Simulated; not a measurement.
# CaMgAsO₄F: As-75 nuclear quadrupole resonance

Cell: a Materials Project structure (computed, not necessarily an observed phase), atoms as given.

```
CELL_PARAMETERS angstrom
3.40352 -4.52898 0.00000
3.40352 4.52898 0.00000
-2.88035 0.00000 6.60546
ATOMIC_POSITIONS crystal
Ca 0.33174 0.66826 0.25000
Ca 0.66826 0.33174 0.75000
Mg 0.00000 0.00000 0.00000
Mg 0.00000 0.00000 0.50000
As 0.67819 0.32181 0.25000
As 0.32181 0.67819 0.75000
O 0.38054 0.26087 0.07828
O 0.73913 0.61946 0.42172
O 0.10204 0.67192 0.88035
O 0.32808 0.89796 0.61965
O 0.89796 0.32808 0.11965
O 0.67192 0.10204 0.38035
O 0.61946 0.73913 0.92172
O 0.26087 0.38054 0.57828
F 0.08171 0.91829 0.25000
F 0.91829 0.08171 0.75000
```

Sites (sets of like atoms) are named by element and the number of their first atom in this list.

The numbers come from a DFT calculation (r2SCAN, plane waves and PAW, scalar-relativistic, 500 eV cutoff, Γ-centred 4×4×3 k-points, Fermi–Dirac smearing 0.02 eV).

As-75: I = 3/2, Q = 311.0 mb (year-2017 value). Static lattice, zero field.

Task: Predict the zero-field As-75 lines of each site.

Result: For I = 3/2 there is one line, ν = (|C_Q|/2)(1 + η²/3)^½.

```json
{"site": "As", "atoms": "5, 6", "V_zz (10²¹ V/m²)": "-1.34", "C_Q (MHz)": "-10.1", "η": "0.86", "line frequencies (MHz)": "5.63"}
```

At this cell the r2SCAN pressure is -7 GPa, so with r2SCAN the cell would shrink if it were relaxed. The entry's cell may itself be off. The largest force is 0.9 eV/Å, so the atoms aren't at the calculated equilibrium and relaxing them would move these values.

The run took 58 s of wall time (58 s of CPU time) and 1.2 GiB at its peak, on 1 thread of Intel Xeon Platinum 8488C (Sapphire Rapids) (x86_64; 64 cores open to the job, memory cap 2.5 GiB, no GPU), a shared host with a load of 0.6 a core.
